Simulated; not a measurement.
Vibrational response of Si7Ge

Computed with an electronic-structure code, DFT PBEsol, scalar-relativistic, plane waves, PAW. Settings: 420 eV plane-wave cutoff, Γ-centred 8×8×8 mesh, fixed occupations. No spin polarisation. Phonons by linear response, acoustic sum rule imposed.

Relaxed structure:
```
CELL_PARAMETERS angstrom
5.45918 0.00000 0.00000
0.00000 5.45918 0.00000
0.00000 0.00000 5.45918
ATOMIC_POSITIONS crystal
Si 0.25260 0.25260 0.25260
Si 0.00000 0.50000 0.50000
Si 0.50000 0.50000 0.00000
Si 0.50000 0.00000 0.50000
Si 0.74740 0.25260 0.74740
Si 0.74740 0.74740 0.25260
Si 0.25260 0.74740 0.74740
Ge 0.00000 0.00000 0.00000
```

The run warned that the force constants aren't converged on this k mesh, so the frequencies and all that is formed from them are rough.

Question: Is this structure stable against zone-centre distortions?

Answer: Yes, at Γ: no optical mode is imaginary. Strains and other wave vectors aren't tested by this run.

Question: List the optical modes at Γ (i marks imaginary ones).

Answer:
| frequency (THz) | degeneracy | IR intensity of the level ((D/Å)²/amu) |
| --- | --- | --- |
| 3.34 | 3 | 0.00 |
| 4.13 | 3 | 0.00 |
| 10.08 | 3 | 0.00 |
| 11.94 | 1 | 0.00 |
| 12.10 | 2 | 0.00 |
| 12.97 | 3 | 0.05 |
| 13.56 | 3 | 0.00 |
| 14.91 | 3 | 0.01 |

Cost: 1 run of about 16 core-minutes, on AMD EPYC 7R43 (Zen 3) (shared hosts).